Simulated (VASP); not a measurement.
TePd: relaxation of cell and atoms with PBEsol

Crystal: TePd.

```
CELL_PARAMETERS angstrom
4.15964 0.00000 0.00000
-2.07982 3.60235 0.00000
0.00000 0.00000 5.60776
ATOMIC_POSITIONS crystal
Te 0.33333 0.66667 0.25000
Te 0.66667 0.33333 0.75000
Pd 0.00000 0.00000 0.00000
Pd 0.00000 0.00000 0.50000
```

| Property | Result |
| --- | --- |
| Program | VASP 6.6.1 |
| Task | relaxation of cell and atoms |
| Functional | PBEsol |
| Potentials or basis | VASP PAW PBE potentials, release 64 (Te, Pd) |
| Cutoff | 600 eV |
| k mesh | 12 × 12 × 7 |
| Occupations | methfessel-paxton, width 0.1 eV |
| Spin | no spin polarisation |
| Further INCAR settings | ALGO = Normal; EDIFF = 1e-07; IBRION = 2; EDIFFG = -0.005; NSW = 90; ISIF = 3 |

- Relaxed volume: 21.01 Å³/atom
- Relaxed cell: a = 4.159 Å, b = 4.159 Å, c = 5.612 Å, α = 90.00°, β = 90.00°, γ = 120.00°
- Space group after relaxing (to 0.05 Å): P6_3/mmc (No. 194)
- Energy gained by relaxing: 0.0 meV/atom
- Ionic steps: 4
- Pressure after relaxing: 0.0 GPa
- Band gap on the k mesh: none (metal or under the smearing width)

Final structure:
```xyz
4
Lattice="4.1589 0.0000 0.0000 -2.0794 3.6017 0.0000 0.0000 0.0000 5.6117" Properties=species:S:1:pos:R:3 pbc="T T T"
Te    0.0000    2.4011    1.4029
Te    2.0794    1.2006    4.2088
Pd    0.0000    0.0000    0.0000
Pd    0.0000    0.0000    2.8058
```

Levels at points of the mesh, in eV from the Fermi level:
```csv
k point,band 12,band 13,band 14,band 15,band 16,band 17,band 18,band 19,band 20
"(0.00, 0.00, 0.00)",-2.18,-1.17,-1.17,-0.22,0.49,1.74,1.74,2.18,3.28
"(0.50, 0.00, 0.00)",-2.88,-2.34,-2.22,-2.16,-1.63,0.86,2.24,3.82,3.92
```

It took 39 s on 4 MPI ranks on Intel(R) Xeon(R) 6975P-C (Granite Rapids), with other jobs on the host, peak memory 0.33 GiB a rank.

Caveat: the PAW data sets were made with another functional, which shifts forces and pressure a little. The run has no spin-orbit coupling, so splittings on Te are missing.
